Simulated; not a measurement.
**Ga2AsP and the effect of the choice of potentials or basis**

The structure is trigonal, space group R3m (No. 160). Conventional cell: a = 3.930 Å, b = 3.930 Å, c = 19.252 Å, α = 90.00°, β = 90.00°, γ = 120.00°. As (site symmetry 3m) is surrounded by 4 Ga at 2.42 to 2.45 Å. Ga (site symmetry 3m) is surrounded by 1 P at 2.36 Å and 3 As at 2.42 Å. Around Ga (site symmetry 3m) lie 3 P at 2.39 Å and 1 As at 2.45 Å. P (site symmetry 3m) is surrounded by 4 Ga at 2.36 to 2.39 Å.

The cell comes from a database or a generator and needn't be the stable form of this composition.

Kept alike: task band structure; functional PBEsol; k mesh 8 × 8 × 8; occupations fermi-dirac, width 0.05 eV; no spin polarisation. Program: an electronic-structure code. Cutoffs run from 1020 to 1551 eV. The mesh is that of the run's cell of 4 atoms. No spin-orbit coupling.

| choice of potentials or basis | band gap (eV) |
| --- | --- |
| built-in PAW (files of its older set among them) (made for PBE) | 0.931 |
| PseudoDojo standard (PBEsol files) | 0.923 |
| PseudoDojo stringent (PBEsol files) | 0.925 |

Spin-orbit coupling, left out here, moves the band edges of heavy atoms and can close or invert small gaps. Gaps are the smaller of the mesh's and the band path's.

Task: What does the choice of potentials or basis change here?

Result: The band gap runs from 0.923 (PseudoDojo standard (PBEsol files)) to 0.931 eV (built-in PAW (files of its older set among them) (made for PBE)).

Run times: 3 timed runs behind this (PBEsol band structure; inputs of 4 atoms) needed 28 to 68 s of wall time each, on 2 threads of AMD EPYC 9R45 (Zen 5). Launch command: `dft run input.yaml --threads 2 --pin off --max-ram 5632MiB --backend cpu --events-out ev --progress --plain --runs-dir out`. The hosts were shared, so the times are rough. The program was a development build.
